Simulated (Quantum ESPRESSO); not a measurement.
## ScCd: equation of state with PBE

Crystal: ScCd.

```
Cd Sc
1.0
     3.52626    0.00000    0.00000
     0.00000    3.52626    0.00000
     0.00000    0.00000    3.52626
Cd Sc
1 1
Direct
  0.00000 0.00000 0.00000
  0.50000 0.50000 0.50000
```

The cell comes from a database or a generator and needn't be the stable form of this composition.

| Item | Value |
| --- | --- |
| Program | Quantum ESPRESSO 7.5 |
| Task | equation of state |
| Functional | PBE |
| Potentials or basis | SSSP 1.3 efficiency PBE |
| Cutoff | 816 eV |
| Density cutoff | 6531 eV |
| k mesh | 8 × 8 × 8 |
| Occupations | fermi-dirac, width 0.05 eV |
| Spin | no spin polarisation |

```
Equilibrium volume                      : 22.23 Å³/atom
Bulk modulus                            : 67 GPa
Pressure derivative of the bulk modulus : 4.5
```

Energy against volume, from the lowest point:
| volume (Å³/atom) | energy (meV/atom) |
| --- | --- |
| 20.608 | 28.53 |
| 21.047 | 14.55 |
| 21.485 | 5.46 |
| 21.924 | 0.77 |
| 22.362 | 0.00 |
| 22.801 | 2.77 |
| 23.239 | 8.70 |

All runs of the series together: 2.8 min on 1 thread of Arm Neoverse V2 (shared host).
